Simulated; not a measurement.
The system is TlBr.

```xyz
2
Lattice="3.9800 0.0000 0.0000 0.0000 3.9800 0.0000 0.0000 0.0000 3.9800" Properties=species:S:1:pos:R:3 pbc="T T T"
Tl    0.0000    0.0000    0.0000
Br    1.9900    1.9900    1.9900
```

Base run:

```yaml
Program: an electronic-structure code
Functional: HF
Potentials_or_basis: built-in PAW
Cutoff: "420 eV (not typed: the program's choice for these potentials)"
k_mesh: 4 × 4 × 4
Occupations: fermi-dirac, width 0.05 eV
Spin: no spin polarisation
```

Its results: band gap on the k mesh 7.73 eV, direct; pressure 6.0 GPa.

Task: The run is repeated on the same cell with these changes: functional from HF to r2SCAN50; cutoff from 420 eV (not typed: the program's choice for these potentials) to 500 eV (not typed: the program's choice for these potentials). What comes out?

Result: Band gap on the k mesh 4.73 eV, direct; pressure 0.5 GPa.

Caveats: spin-orbit coupling is left out, which as a rule narrows the gap of such compounds by several tenths of an eV; the PAW data sets come from PBE, with cores solved anew for the run's functional, which leaves a small shift of forces and pressure; the thresholds are loose for stress.

Wall time of the runs with 2 atoms in the input: HF band structure, 2 min; r2SCAN50 band structure, 2.9 min. They ran on 2 threads of Intel Xeon at 2.7 GHz. This isn't a like-for-like benchmark. The hosts were shared, and the program was a development build.
